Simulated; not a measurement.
The system is AlPt.

```
CELL_PARAMETERS angstrom
3.09155 0.00000 0.00000
0.00000 3.09155 0.00000
0.00000 0.00000 3.09155
ATOMIC_POSITIONS crystal
Pt 0.50000 0.50000 0.50000
Al 0.00000 0.00000 0.00000
```

Measurements of this composition are mostly on another form, of space group No. 198.

Program: an electronic-structure code. Alike in all runs: task band structure; potentials or basis all-electron LAPW, scalar-relativistic; no spin polarisation; cell as given; k mesh 9 × 9 × 9; smearing fermi-dirac 0.05 eV; basis error allowed 0.001 eV/atom.

**Question.** Order these runs on this cell by their pressure, lowest first.
A. level LDA; cutoff (eV) 230
B. level RPBE; cutoff (eV) 229
C. level PBE; cutoff (eV) 229
D. level r2SCAN; cutoff (eV) 229
E. level BLYP; cutoff (eV) 229

**Answer.** A (-9.8 GPa), D (-4.6 GPa), C (-0.2 GPa), B (2.9 GPa), E (6.9 GPa).

Timing: 5 timed runs behind this (inputs of 2 atoms) needed 13 to 16 s of wall time each (median 13 s), on one thread of Arm Neoverse V1. The hosts were shared, so the times are rough. The program was a development build.
